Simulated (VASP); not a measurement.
Write the native input for VASP 6.6.1 that does the following.

```yaml
Task: single point
Functional: PBE
Potentials_or_basis: VASP PAW PBE potentials, release 64 (Li_sv, H, Cl, O)
Cutoff: 520 eV
k_mesh: 4 × 4 × 3
Occupations: fermi-dirac, width 0.02 eV
Spin: no spin polarisation
Dipole_correction: no
Further_INCAR_settings: LREAL = Auto; ALGO = Fast; EDIFF = 1e-06; NBANDS = 52
```

The structure of LiH2ClO lies in POSCAR:

```
LiH2ClO
1.0
    3.7917500000     -3.8403500000      0.0000000000
    3.7917500000      3.8403500000      0.0000000000
    0.0000000000      0.0000000000      7.6235000000
Li H Cl O
4 8 4 4
Direct
    0.6791388261      0.3208611739      0.2500000000
    0.3208611739      0.6791388261      0.7500000000
    0.0000000000      0.0000000000      0.5000000000
    0.0000000000      0.0000000000      0.0000000000
    0.7847125171      0.4177618227      0.5715500064
    0.2152874829      0.5822381773      0.0715500064
    0.4177618227      0.7847125171      0.4284499936
    0.5822381773      0.2152874829      0.9284499936
    0.2152874829      0.5822381773      0.4284499936
    0.7847125171      0.4177618227      0.9284499936
    0.5822381773      0.2152874829      0.5715500064
    0.4177618227      0.7847125171      0.0715500064
    0.2107565249      0.2684558996      0.2500000000
    0.7892434751      0.7315441004      0.7500000000
    0.2684558996      0.2107565249      0.7500000000
    0.7315441004      0.7892434751      0.2500000000
    0.7337834511      0.2662165489      0.5072022418
    0.2662165489      0.7337834511      0.0072022418
    0.2662165489      0.7337834511      0.4927977582
    0.7337834511      0.2662165489      0.9927977582
```

One way to write it, as run:

INCAR

```
SYSTEM = LiH2ClO
  ALGO = Fast
  EDIFF = 1E-6
  ENCUT = 520
  GGA = PE
  ISIF = 2
  ISMEAR = -1
  LASPH = .True.
  LCHARG = .False.
  LREAL = Auto
  LWAVE = .False.
  NBANDS = 52
  NELM = 60
  PREC = Accurate
  SIGMA = 0.02
```

KPOINTS

```
k-points
0
Gamma
  4 4 3
  0 0 0
```

Potentials or basis: VASP PAW PBE potentials, release 64 (Li_sv, H, Cl, O).

Command:

```bash
$ cat potpaw_PBE.64/Li_sv/POTCAR potpaw_PBE.64/H/POTCAR potpaw_PBE.64/Cl/POTCAR potpaw_PBE.64/O/POTCAR > POTCAR
$ mpirun -np 1 vasp_std > vasp.out
```

It gave:

```
Largest force          : 0.096 eV/Å
Band gap on the k mesh : 5.51 eV, direct
```

Wall time 2.7 min on 1 thread of Intel(R) Xeon(R) 6975P-C (Granite Rapids) (shared host), peak memory 0.35 GiB.
